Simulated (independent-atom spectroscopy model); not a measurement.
Calculated thin-foil intensities (RBEB ionisation, xraylib yields and rates) for an ideal detector. Only a fixed set of main lines is modelled (Kα, Kβ; from Sc Lℓ, Lη, Lα, Lβ1-4,6,15, Lγ1-3; from Gd Mα and Mβ, which are rough), and Siegbahn partners within 80 eV are merged at their weighted mean. Lines under 0.5 % are left out. Conditions: 80 keV beam, spectrum up to 10 keV.

**Question.** Every element of the compound shows at least one peak. Which elements are present, and in what ratio?

| energy (keV) | relative intensity |
| --- | --- |
| 0.392 | 17.2 |
| 0.556 | 9.9 |
| 0.568 | 2.9 |
| 0.637 | 74.4 |
| 0.648 | 23.0 |
| 0.720 | 4.5 |
| 2.377 | 1.4 |
| 2.696 | 37.4 |
| 2.834 | 13.5 |
| 2.906 | 3.1 |
| 3.001 | 2.5 |
| 3.144 | 0.92 |
| 3.364 | 0.54 |
| 5.895 | 100.0 |
| 6.490 | 13.4 |

In this model the signal per atom, relative to the largest, is 0.461 for the peak at 0.392, 0.892 for the peak at 5.895, 1.00 for the peak at 2.696.

**Answer.** Mn₃RhN. Assignments: 0.392 N Kα1,2, 0.556 Mn Lℓ, 0.568 Mn Lη, 0.637 Mn Lα1,2, 0.648 Mn Lβ1, 0.720 Mn Lβ3,4, 2.377 Rh Lℓ, 2.696 Rh Lα1,2, 2.834 Rh Lβ1, 2.906 Rh Lβ3,4, 3.001 Rh Lβ2,15, 3.144 Rh Lγ1, 3.364 Rh Lγ2,3, 5.895 Mn Kα1,2, 6.490 Mn Kβ1,3. Intensity over signal per atom gives N 17.2/0.461 ≈ 37, Mn 100.0/0.892 ≈ 110, Rh 37.4/1.00 ≈ 37, in the ratio 1 : 3 : 1.
